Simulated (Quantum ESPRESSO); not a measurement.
# SnS under changes of volume

One of the cells (24.192 Å³/atom); the others are scaled copies at fixed shape and fractional positions:

```
Sn S
1.0
    11.20000    0.00000    0.00000
     0.00000    3.98700    0.00000
     0.00000    0.00000    4.33400
Sn S
4 4
Cartesian
  9.8627 2.9903 3.8148
  6.9373 0.9968 1.6478
  4.2627 2.9903 2.6862
  1.3373 0.9968 0.5192
  1.6710 2.9903 2.2567
  3.9290 0.9968 0.0897
  7.2710 2.9903 4.2443
  9.5290 0.9968 2.0773
```

```yaml
Program: Quantum ESPRESSO 7.5
Functional: PBEsol
Potentials_or_basis: GBRV 1.5 PBEsol
Cutoff: 612 eV
Density_cutoff: 4898 eV
k_mesh: 3 × 6 × 5
Occupations: fermi-dirac, width 0.05 eV
Spin: no spin polarisation
```

| volume (Å³/atom) | energy over the lowest point (meV/atom) | gap on the mesh (eV) | largest force (eV/Å) |
| --- | --- | --- | --- |
| 22.740 | ? | ? | ? |
| 23.224 | 3.23 | 0.72 | 0.336 |
| 23.708 | 0.00 | 0.75 | 0.190 |
| 24.192 | 0.67 | 0.79 | 0.067 |
| 24.675 | 4.82 | 0.83 | 0.077 |
| 25.159 | 12.11 | 0.87 | 0.197 |
| 25.643 | 22.21 | 0.90 | 0.310 |

Problem. What does the run at 22.740 Å³/atom give?

Solution. Energy over the lowest point 10.73 meV/atom; gap on the mesh 0.66 eV; largest force 0.492 eV/Å.

Worked out: A Birch-Murnaghan fit of order 3 (a polynomial in V^(-2/3)) to the other rows has its minimum at 23.86 Å³/atom with B0 = V·E''(V) = 61 GPa and B' = 4.4 at fixed shape and positions, which overstates the stiffness. It gives 10.81 meV/atom at 22.740 Å³/atom, against the run's 10.73. A straight line through the other rows of the gap, of slope 1.87 eV per unit of ln V, extrapolates to 0.68 eV, against the run's 0.66.

Energies are extrapolated to zero smearing.

Caveats: the cutoff lies well under what these potentials need, so the values aren't converged; spin-orbit coupling is left out, which moves the levels of the heavy elements; an odd mesh through Γ misses points on the zone boundary, where band edges often lie.

Cost: 7 timed runs behind this (PBEsol single point; inputs of 8 atoms) needed 1.7 to 2.1 min of wall time each (median 2 min), on 2 MPI ranks of Arm Neoverse V2. Launch command: `OMP_NUM_THREADS=1 mpirun -n 2 pw.x -nk 2 -in pw.in > pw.out`. The hosts were shared with other jobs.
